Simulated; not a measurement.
# HfPt: one contact scaled

An exercise on one series of results from a longer session: the logs are not shown, and one member is left open.

Method: DFT PBEsol, with the methods named in each step.

1 further run of the same task is left out (it didn't finish). Runs told in other sessions of the task aren't counted.

### The system as given

Symmetry: Pm-3m, No. 221, cubic system. The conventional cell has a = 3.230 Å, b = 3.230 Å, c = 3.230 Å, α = 90.00°, β = 90.00°, γ = 90.00°. Hf (site symmetry m-3m) is surrounded by 8 Pt at 2.80 Å. Around Pt (site symmetry m-3m) lie 8 Hf at 2.80 Å.

Structure file:

```
CELL_PARAMETERS angstrom
3.23000 0.00000 0.00000
0.00000 3.23000 0.00000
0.00000 0.00000 3.23000
ATOMIC_POSITIONS crystal
Hf 0.00000 0.00000 0.00000
Pt 0.50000 0.50000 0.50000
```

Atoms are numbered in the order of the input: Hf1, Pt2.

The first run:

File input.yaml:

```yaml
crystal:
  lattice:
    - [3.23, 0.0, 0.0]
    - [0.0, 3.23, 0.0]
    - [0.0, 0.0, 3.23]
  atoms:
    - { symbol: Hf, position: [0.0, 0.0, 0.0] }
    - { symbol: Pt, position: [0.5, 0.5, 0.5] }
kpoints:
  mp_grid: { grid: [9, 9, 9] }
scf:
  occupations: { method: fermi_dirac, width: 0.05 }
hamiltonian:
  xc: pbesol
  pseudopotentials: { kind: paw }
output:
  forces: true
  stress: true
  eigenvalues: true
  populations: true
```

Command:

```bash
> dft run input.yaml --threads 1 --pin off --max-ram 2048MiB --backend cpu --events-out ev --progress --plain --runs-dir out
```

Steps of the session up to this table: Shortest bond scaled by 1, PAW; Shortest bond scaled by 1.1, PAW; Shortest bond scaled by 0.88, PAW; Shortest bond scaled by 0.7, PAW; Shortest bond scaled by 0.64, PAW; Shortest bond scaled by 0.64, PAW (source dft).

One of the session's tables, all rows but one given; the rest of the session is left out.

```
             method  length (Å)  F from the given length (eV/cell)  force along the bond (eV/Å)  pressure (GPa)  largest force (eV/Å)
                PAW       1.790                              9.176                       38.401          135.59                38.401
                PAW       1.958                              4.500                       19.611           84.06                19.611
                PAW       2.462                                  ?                            ?               ?                     ?
                PAW       2.797                              0.000                        0.000           13.13                 0.000
                PAW       3.077                              0.243                       -1.874           18.90                 1.874
PAW (source dft)       1.790                                  –                       38.160          135.10                38.160
```

Q: Estimate the row for PAW, 2.462 from the others.

As computed: F from the given length (eV/cell): 0.362; force along the bond (eV/Å): 2.394; pressure (GPa): 21.65; largest force (eV/Å): 2.394.

Run times: 6 timed runs behind this (inputs of 2 atoms) took 2.8 to 18 s of wall time each (median 12 s), on one thread of Arm Neoverse V1. The hosts were shared, and the program was a development build.
